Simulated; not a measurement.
**Ga: equation of state with LDA**

The system is Ga.

```
Ga
1.0
     2.26150   -3.83050    0.00000
     2.26150    3.83050    0.00000
     0.00000    0.00000    4.52400
Ga
4
Cartesian
  2.2615 1.1867 1.8956
  2.2615 2.6438 4.1576
  2.2615 -1.1867 2.6284
  2.2615 -2.6438 0.3664
```

| Item | Value |
| --- | --- |
| Program | unnamed code |
| Task | equation of state |
| Functional | LDA |
| Potentials or basis | built-in PAW |
| Cutoff | 420 eV |
| Density cutoff | 1680 eV |
| k mesh | 7 × 7 × 6 |
| Occupations | fermi-dirac, width 0.05 eV |
| Spin | no spin polarisation |

| Quantity | Value |
| --- | --- |
| Equilibrium volume | 18.35 Å³/atom (rough: see the caveat) |
| Bulk modulus at fixed shape and positions | 68 GPa (rough) |

Energy against volume, from the lowest point:
```
volume (Å³/atom)  energy (meV/atom)
          18.419               0.00
          18.811               2.23
          19.203               7.45
          19.595              15.28
          19.987              25.34
          20.379              37.31
          20.771              50.96
```

All runs of the series together: 20 s on 2 threads of Intel(R) Xeon(R) Platinum 8488C (Sapphire Rapids), with other jobs on the host.

Caveat: the minimum lies near or beyond the end of the volumes run; the cell was scaled at fixed shape and fractional positions, which overstates the stiffness of a crystal with free parameters, most of all of layers and chains.
